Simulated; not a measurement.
# Calculated ¹¹³In nuclear quadrupole resonance for Sr3InRhO6

Cell: a computed structure from the Materials Project (it need not be an observed phase), ions relaxed with PBE at fixed cell.

Space group R-3c:H (No. 167); a = 9.7392, c = 11.5862 Å, γ = 120.00°.

```
site  Wyckoff  site symmetry       x       y       z
  Sr      18e             .2  0.6667  0.7010  0.5833
  In       6a             32  0.0000  0.0000  0.2500
  Rh       6b            -3.  0.0000  0.0000  0.5000
   O      36f              1  0.4876  0.8408  0.5524
```

One atom of each set is listed; the run and its k-mesh use a cell of 22 atoms with edges of 6.82, 6.82, 6.82 Å.

All values are calculated (DFT, PBE, plane waves and PAW, scalar-relativistic, 420 eV cutoff, Γ-centred 3×3×3 k-points, Fermi–Dirac smearing 0.02 eV), not measured.

¹¹³In: I = 9/2, Q = 761.0 mb (year-2017 value). Static lattice, zero field.

Task: Predict the zero-field ¹¹³In lines of each site.

Result: For I = 9/2 and η = 0 the lines are |C_Q|/24 times 1, 2, 3 and 4; η shifts the lowest up most.

| site | atoms | V_zz (10²¹ V/m²) | C_Q (MHz) | η | line frequencies (MHz) |
| --- | --- | --- | --- | --- | --- |
| In | 2 | -8.74 | -161 | 0.00 | 6.70, 13.4, 20.1, 26.8 |

Task: And for ¹¹⁵In (I = 9/2, Q = 772.0 mb) on In?

Result: C_Q scales with Q to -163 MHz, with lines at 6.79, 13.6, 20.4, 27.2 MHz.

An axis of threefold or higher order runs through In, so V_zz lies along it and η is zero.

Without spin–orbit coupling (the program notes it for In) the gradients can shift by some per cent, and by up to a factor of two, as the program warns.

The relaxation (3 steps) took 38 s of wall time (38 s of CPU time) and 0.77 GiB at its peak, on 1 thread of Intel Xeon 6975P-C (Granite Rapids) (x86_64; 48 cores open to the job, memory cap 2.5 GiB, no GPU), a shared host with a load of 0.7 a core.
